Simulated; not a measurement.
## PtS2: the effect of functional

PtS2:

```
Pt S
1.0
     3.54320    0.00000    0.00000
    -1.77160    3.06850    0.00000
     0.00000    0.00000    5.03880
Pt S
1 2
Direct
  0.00000 0.00000 0.00000
  0.66667 0.33333 0.77300
  0.33333 0.66667 0.22700
```

Alike in all runs:

- Program: an electronic-structure code
- Task: band structure
- Potentials or basis: all-electron LAPW, scalar-relativistic
- Basis error allowed: 0.002 eV/atom
- k mesh: 9 × 9 × 5
- Occupations: fermi-dirac, width 0.05 eV
- Spin: no spin polarisation

```csv
functional,cutoff,gap on the mesh (eV),pressure (GPa),largest force (eV/Å)
LDA,275 eV (chosen from the basis error),?,?,?
PBEsol,274 eV (chosen from the basis error),0.96,6.4,0.95
r2SCAN,274 eV (chosen from the basis error),1.20,9.3,1.22
```

What does the run with functional LDA give?

gap on the mesh 0.91 eV; pressure 3.6 GPa; largest force 0.81 eV/Å.

Caveats: spin-orbit coupling is left out, which moves the levels of the heavy elements; forces of over 1 eV/Å show positions far from the minimum, so gaps and moduli don't describe the material at rest (some runs).

Runs at the PBE level aren't shown here.

Wall time of the runs with 3 atoms in the input: LDA band structure, 27 s; PBEsol band structure, 28 s; r2SCAN band structure, 32 s. They ran on 2 threads of Arm Neoverse V1. Each time covers all that its run computed. The hosts were shared with other jobs. The program was a development build.
